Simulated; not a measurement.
Theory: DFT PBE, scalar-relativistic, plane waves, PAW. Settings: cutoff 420 eV, Γ-centred meshes spaced at most about 0.3 Å⁻¹, and about 0.25 Å⁻¹ or finer for metals (2π included), Gaussian smearing. No spin polarisation.

Each guess is relaxed in cell and atoms at zero pressure, on a coarse mesh first where it starts far from rest and then on a converged one. The steps can't lower the symmetry of the start, but it can rise. Energies are static (0 K, no zero-point motion).

Two unrelaxed guesses for Hf₂S:

A.

```
CELL_PARAMETERS angstrom
2.44976 -4.49171 0.00000
2.44976 4.49171 0.00000
0.00000 0.00000 3.36194
ATOMIC_POSITIONS crystal
Hf 0.63166 0.36834 0.50000
Hf 0.36834 0.63166 0.50000
S 0.00000 0.00000 0.50000
```

B.

```
CELL_PARAMETERS angstrom
3.72491 0.00000 0.00000
0.00000 3.72491 0.00000
0.00000 0.00000 5.25705
ATOMIC_POSITIONS crystal
Hf 0.50000 0.50000 0.00000
Hf 0.50000 0.50000 0.50000
S 0.00000 0.00000 0.50000
```

Task: Do they relax into the same structure? If not, which is lower?

Result: No. A ends lower, by 0.41 eV/atom. A: Cmmm at 24.7 Å³/atom → Cmmm at 22.1 Å³/atom; B: P4/mmm at 24.3 Å³/atom → P4/mmm at 24.1 Å³/atom. Counting S atoms around Hf (those within 1.25 times the shortest such distance or 1.15 times the sum of covalent radii; the shortest distance is added where it is long for a bond; a slash parts the counts of unlike sites), the end of A has Hf 2 and the end of B has Hf 4/8 from 3.9 Å. End of A. Conventional cell: a = 3.401 Å, b = 12.522 Å, c = 3.118 Å. Around Hf lie 2 S at 2.48 Å, 4 Hf at 3.12–3.15 Å, 2 Hf at 3.40 Å and 1 Hf at 3.61 Å; S is surrounded by 4 Hf at 2.48 Å. End of B. Conventional cell: a = 3.469 Å, c = 6.012 Å. Hf on its first site is surrounded by 2 Hf at 3.01 Å, 4 Hf at 3.47 Å and 8 S at 3.88 Å; around Hf on its second site lie 4 S at 2.45 Å, 2 Hf at 3.01 Å and 4 Hf at 3.47 Å; S has 4 Hf at 2.45 Å, 4 S at 3.47 Å and 8 Hf at 3.88 Å.

Ends held by symmetry can be saddle points. Neither end is the lowest form computed: that has space group P6_3/mmc (No. 194), is reached from a Materials Project cell and lies 0.77 eV/atom below the better end. These runs have no spin–orbit coupling, which can matter for Hf. Some structure types and database cells were kept out of the candidates from the start, so a known form may be missing.
